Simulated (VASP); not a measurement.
## Ba2NF in VASP: the effect of target pressure

The system is Ba2NF.

```xyz
4
Lattice="4.1082 0.0000 0.0000 0.0000 4.1082 0.0000 0.0000 0.0000 5.5988" Properties=species:S:1:pos:R:3 pbc="T T T"
Ba    2.0541    2.0541    2.7994
Ba    0.0000    0.0000    0.0000
F     2.0541    2.0541    0.0000
N     0.0000    0.0000    2.7994
```

The cell comes from a database or a generator and needn't be the stable form of this composition.

Alike in all runs:

* Program: VASP 6.6.1
* Task: relaxation of cell and atoms
* Functional: PBE
* Potentials or basis: VASP PAW PBE potentials, release 64 (Ba_sv, F, N)
* Cutoff: 600 eV
* k mesh: 5 × 5 × 4
* Occupations: fermi-dirac, width 0.05 eV
* Spin: no spin polarisation

Each run relaxes the cell or the atoms first.

```csv
target pressure,target pressure,relaxed volume (Å³/atom)
0 GPa,-,?
2 GPa,2 GPa,22.76
5 GPa,5 GPa,21.68
10 GPa,10 GPa,20.37
20 GPa,20 GPa,18.64
30 GPa,30 GPa,17.44
```

Q: What does the run with target pressure 0 GPa give?

A: Relaxed volume 23.64 Å³/atom.

Worked out: In Murnaghan's law V^(-B') rises as a straight line in P. The other rows fit best with B' = 4.2, V0 = 23.62 Å³/atom and B0 = 49 GPa, which gives 23.62 Å³/atom at 0 GPa, against the run's 23.64.

Caveats: the cell is relaxed towards a set pressure, so the enthalpy falls and the energy may rise (some runs); the volume moved by over 15 % at a fixed basis, so the end points are rough (some runs).

Timing: 6 timed runs behind this (PBE cell relaxation; inputs of 4 atoms) took 46 s to 3 min of wall time each (median 1.8 min), on one MPI rank of Intel Xeon 6975P-C (Granite Rapids). Launch command: `mpirun -np 1 vasp_std > vasp.out`. The hosts were shared with other jobs.
